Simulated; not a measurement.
# Energy ranking of TiCr₂ structures

Method: DFT PBE, scalar-relativistic, plane waves, PAW. All cells share a 420 eV cutoff and Γ-centred k meshes spaced at most 0.3 Å⁻¹ (0.19 for metals, 2π included).

These are static lattice energies at zero pressure. Larger cells and other orderings weren't all tried, so the list isn't exhaustive. For metals, differences of a few meV/atom aren't resolved. Magnetic atoms first started from parallel or listed moments, and other orders weren't tried. A dash marks a run without spin. The functional can misorder magnetic and non-magnetic phases.

```json
{"#": "1", "started from": "database cell", "space group": "Fd-3m (No. 227)", "atoms": "6", "V (Å³/atom)": "13.5", "ΔE (meV/atom)": "0", "gap on mesh (eV)": "0.00", "net m per atom / largest site m (μB)": "-"}
{"#": "2", "started from": "database cell", "space group": "P6_3/mmc (No. 194)", "atoms": "12", "V (Å³/atom)": "13.5", "ΔE (meV/atom)": "18", "gap on mesh (eV)": "0.00", "net m per atom / largest site m (μB)": "-"}
{"#": "3", "started from": "Cu2Sb type", "space group": "P4/nmm (No. 129)", "atoms": "6", "V (Å³/atom)": "14.5", "ΔE (meV/atom)": "485", "gap on mesh (eV)": "0.00", "net m per atom / largest site m (μB)": "-"}
{"#": "4", "started from": "cuprite type", "space group": "Pn-3m (No. 224)", "atoms": "6", "V (Å³/atom)": "20.2", "ΔE (meV/atom)": "2309", "gap on mesh (eV)": "0.00", "net m per atom / largest site m (μB)": "1.70 / 2.31"}
```

The lowest structure: Space group Fd-3m (No. 227), cubic, a = 6.860 Å. Ti is coordinated by 12 Cr at 2.84 Å and 4 Ti at 2.97 Å; Cr is coordinated by 6 Cr at 2.43 Å and 6 Ti at 2.84 Å. Its energy against the elements is -0.11 eV/atom. The zero of energy is the lowest elemental structures computed at the same level; no fitted shifts are applied.

```xyz
6
Lattice="0.0000 3.4300 3.4300 3.4300 0.0000 3.4300 3.4300 3.4300 0.0000" Properties=species:S:1:pos:R:3 pbc="T T T"
Ti    0.0000    0.0000    0.0000
Ti    1.7150    1.7150    1.7150
Cr    4.2875    2.5725    2.5725
Cr    4.2875    4.2875    4.2875
Cr    2.5725    2.5725    4.2875
Cr    2.5725    4.2875    2.5725
```

The second: Space group P6_3/mmc (No. 194), hexagonal, a = 4.881 Å, c = 7.829 Å. Ti is coordinated by 12 Cr at 2.80–2.86 Å and 4 Ti at 2.97 Å; Cr on Wyckoff site h (6 atoms of the primitive cell) has 6 Cr at 2.39–2.49 Å and 6 Ti at 2.80–2.86 Å; Cr on Wyckoff site a (2 atoms of the primitive cell) is coordinated by 6 Cr at 2.43 Å and 6 Ti at 2.86 Å.

Timing: 8 of the runs behind this (inputs of 2 to 12 atoms) needed 5.6 s to 2.1 min of wall time each (median 32 s), on 1 to 4 threads of various AMD EPYC, Arm Neoverse and Intel Xeon processors (where recorded). Launch command of the longest: `dft run input.yaml --threads 1 --pin off --max-ram 2560MiB --backend cpu --events-out ev --progress --plain --runs-dir out`. Some hosts were shared, so the times are rough. The program was a development build.
